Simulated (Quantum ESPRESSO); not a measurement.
CuPd:

```
CELL_PARAMETERS angstrom
1.35458 0.78207 4.21895
-1.35458 0.78207 4.21895
0.00000 -1.56413 4.21895
ATOMIC_POSITIONS crystal
Pd 0.50000 0.50000 0.50000
Cu 0.00000 0.00000 0.00000
```

The cell comes from a database or a generator and needn't be the stable form of this composition.

| Item | Value |
| --- | --- |
| Program | Quantum ESPRESSO 7.5 |
| Task | relaxation of cell and atoms |
| Functional | PBEsol |
| Dispersion | D3 |
| Potentials or basis | GBRV 1.5 PBEsol |
| Cutoff | 762 eV |
| Density cutoff | 6095 eV |
| k mesh | 8 × 8 × 8 |
| Occupations | fermi-dirac, width 0.05 eV |
| Spin | no spin polarisation |

At the start: pressure -9.0 GPa; volume 13.41 Å³/atom.

Problem. How do energy, volume and symmetry change on relaxing?

Solution. Over 7 steps the energy falls by 20.0 meV/atom and the volume is 12.73 Å³/atom (-5.0 %); space group R-3m (No. 166, to 0.05 Å).

The path:
| step | energy change (eV) | largest force (eV/Å) | pressure (GPa) | volume (Å³) |
| --- | --- | --- | --- | --- |
| 1 | 0.0000 | 0.0000 | -8.99 | 26.82 |
| 2 | -0.0204 | 0.0000 | -6.48 | 26.39 |
| 3 | -0.0390 | 0.0000 | 0.77 | 25.36 |
| 4 | -0.0394 | 0.0000 | 0.04 | 25.45 |
| 5 | -0.0396 | 0.0000 | -0.10 | 25.47 |
| 6 | -0.0399 | 0.0000 | -0.20 | 25.48 |
| 7 | -0.0399 | 0.0000 | -0.07 | 25.47 |

Final structure:
```
CELL_PARAMETERS angstrom
1.32617 0.76567 4.17990
-1.32617 0.76567 4.17990
0.00000 -1.53133 4.17990
ATOMIC_POSITIONS crystal
Pd 0.50000 0.50000 0.50000
Cu 0.00000 0.00000 0.00000
```

Caveat: the k mesh is coarse; pairwise dispersion overbinds metals, which lowers pressure and volume.

Run time: the PBEsol+D3 cell relaxation behind this (2 atoms in its input) needed 2.8 min of wall time on 2 MPI ranks of AMD EPYC 9R45 (Zen 5). The host was shared with other jobs.
